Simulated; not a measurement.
## Phonon dispersion of MgTe

All numbers below come from an electronic-structure code, DFT PBE, scalar-relativistic, plane waves, PAW. Plane waves to 420 eV; Γ-centred k mesh 6×6×4; fixed occupations. No spin polarisation. Phonons by linear response, acoustic sum rule imposed.

Equilibrium structure at this level:
```xyz
4
Lattice="4.6096 0.0000 0.0000 -2.3048 3.9920 0.0000 0.0000 0.0000 7.4973" Properties=species:S:1:pos:R:3 pbc="T T T"
Mg    0.0000    2.6613   -0.0246
Mg    2.3048    1.3307    3.7240
Te    0.0000    2.6613    2.7986
Te    2.3048    1.3307    6.5473
```

It was relaxed at this level from a cell as deposited in COD. Spin–orbit coupling is left out, which matters for heavy elements. The q mesh is coarse, so values between its points are rough.

Force constants from linear response on a 2×2×1 q mesh.

Path: Γ–M–K–Γ–A–L–H–A | L–M | H–K. Only the points of the 2×2×1 mesh were computed; the rest is interpolation, which is rough on so few points. On the mesh no mode is imaginary. Distance along the path (Å⁻¹), then the branches (cm⁻¹, negative for imaginary):
```
0.000  0 0 0 40 40 114 224 224 225 230 254 276
0.197  14 16 38 43 56 112 222 223 228 230 250 274
0.394  26 34 48 69 78 109 219 219 229 232 244 269
0.590  36 49 53 78 94 111 216 217 226 227 249 264
0.787  39 55 58 72 102 113 216 216 222 225 253 260
0.901  44 58 58 73 102 112 215 219 220 228 251 259
1.014  54 59 62 76 101 110 214 218 222 232 247 255
1.128  59 63 65 81 101 106 215 217 227 237 241 251
1.241  61 61 68 84 103 103 215 215 230 238 238 249
1.468  53 58 70 75 96 108 215 217 224 236 249 250
1.696  38 38 58 73 78 109 218 220 224 239 244 264
1.923  17 19 41 48 57 112 222 224 224 233 249 273
2.150  0 0 0 40 40 114 224 224 225 230 254 276
2.202  4 4 10 40 40 113 224 224 230 230 254 275
2.307  11 11 30 38 38 108 225 225 230 230 256 274
2.412  18 18 35 35 50 98 226 226 229 229 260 271
2.517  25 25 30 30 68 84 227 227 228 228 264 268
2.667  29 29 34 34 76 76 227 227 228 228 265 265
2.864  35 35 51 51 81 81 225 225 230 230 258 258
3.061  42 42 52 52 100 100 223 223 228 228 254 254
3.258  47 47 51 51 112 112 221 221 225 225 252 252
3.413  48 48 52 52 114 114 221 221 225 225 252 252
3.526  49 49 59 59 112 112 222 222 226 226 249 249
3.640  48 48 68 68 111 111 223 223 228 228 244 244
3.754  48 48 75 75 110 110 223 223 231 231 240 240
3.924  48 48 73 73 109 109 223 223 230 230 242 242
4.151  49 49 59 59 102 102 223 223 230 230 249 249
4.378  39 39 52 52 84 84 225 225 231 231 256 256
4.606  29 29 35 35 76 76 227 227 228 228 264 264
4.719  48 48 51 51 114 114 221 221 224 224 252 252
4.824  44 50 50 56 111 115 219 222 222 225 252 254
4.929  42 52 53 63 107 115 218 219 224 224 252 257
5.033  40 54 56 70 103 114 217 217 222 225 253 259
5.138  39 55 58 72 102 113 216 216 222 225 253 260
5.191  49 49 74 77 109 109 222 222 232 232 237 241
5.295  52 52 72 80 108 108 220 220 234 235 235 244
5.400  57 57 70 82 106 106 217 217 231 237 237 247
5.505  61 61 69 84 104 104 216 216 230 238 238 249
```

The PBE phonon run behind this took 3.7 min of wall time on one thread of Intel Xeon 6975P-C (Granite Rapids), with a peak memory of 1.2 GiB. Launch command: `dft run input.yaml --threads 1 --pin off --max-ram 2560MiB --backend cpu --events-out ev --progress --plain --runs-dir out`. The host was shared, and the program was a development build.
